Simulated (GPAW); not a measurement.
Crystal: KAlO3.

```
CELL_PARAMETERS angstrom
3.86701 0.00000 0.00000
0.00000 3.86701 0.00000
0.00000 0.00000 3.86701
ATOMIC_POSITIONS crystal
K 0.00000 0.00000 0.00000
Al 0.50000 0.50000 0.50000
O 0.00000 0.50000 0.50000
O 0.50000 0.00000 0.50000
O 0.50000 0.50000 0.00000
```

The cell comes from a database or a generator and needn't be the stable form of this composition.

```yaml
Program: GPAW 26.7.0
Task: relaxation of cell and atoms
Functional: PBEsol
Dispersion: D3
Potentials_or_basis: PAW data sets generated in the run's folder for this functional
Cutoff: 800 eV
Basis: pw
k_mesh: 7 × 7 × 7
Occupations: fermi-dirac, width 0.05 eV
Spin: no spin polarisation
```

At the start: pressure -6.2 GPa; volume 11.57 Å³/atom.

Problem. How do energy, volume and symmetry change on relaxing?

Solution. Over 4 steps the energy falls by 11.6 meV/atom and the volume is 10.98 Å³/atom (-5.1 %); space group Pm-3m (No. 221, to 0.05 Å).

The path:
```
step  energy change (eV)  largest force (eV/Å)  pressure (GPa)  volume (Å³)
   1              0.0000                0.0000           -6.19        57.83
   2             -0.0080                0.0000           -5.79        57.61
   3             -0.0576                0.0000            0.46        54.67
   4             -0.0581                0.0000           -0.03        54.88
```

Final structure:
```yaml
crystal:
  lattice:
    - [3.80007, 0.00000, 0.00000]
    - [0.00000, 3.80007, 0.00000]
    - [0.00000, 0.00000, 3.80007]
  atoms:
    - { symbol: K, position: [0.00000, 0.00000, 0.00000] }
    - { symbol: Al, position: [0.50000, 0.50000, 0.50000] }
    - { symbol: O, position: [0.00000, 0.50000, 0.50000] }
    - { symbol: O, position: [0.50000, 0.00000, 0.50000] }
    - { symbol: O, position: [0.50000, 0.50000, 0.00000] }
```

Caveat: the real-space grid changes only in steps as the cell moves; pairwise dispersion overbinds metals, which lowers pressure and volume.

Cost: the PBEsol+D3 cell relaxation behind this (5 atoms in its input) took 81 s on one thread of Arm Neoverse V2. The host was shared, so the time is rough.
